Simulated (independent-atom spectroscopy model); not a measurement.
## Cs₂ReF₆: microprobe k-ratios

Material: Cs₂ReF₆, density 5.602 g/cm³ (from a cell in the Crystallography Open Database). Simulated microprobe data: single-scattering Monte Carlo (8000 tracks, Dirac elastic cross sections, Joy-Luo stopping), k-ratios against notional pure-element standards, absorption on the way out, no fluorescence or Coster-Kronig feeding. H to Be give no line. Absorption of lines under 1 keV comes from tables that are poor there, so their k-ratios are uncertain by tens of per cent; lines near an edge of the matrix are ill-defined too.

Beam 15 keV at normal incidence, take-off angle 40°.

| line | mass share (%) | k-ratio | k / mass fraction | escaping fraction | mean depth (nm) |
| --- | --- | --- | --- | --- | --- |
| Cs Lα | 47.0 | 0.428 | 0.91 | 0.90 | 270 |
| Re Mα | 32.9 | 0.251 | 0.76 | 0.63 | 320 |
| F Kα | 20.1 | 0.0780 | 0.39 | 0.23 | 340 |

Run: 0.70 s of CPU time on 1 thread of Intel(R) Xeon(R) Processor @ 2.60GHz (shared host), peak memory 0.87 GiB. The time includes the standards where they had not yet been cached.
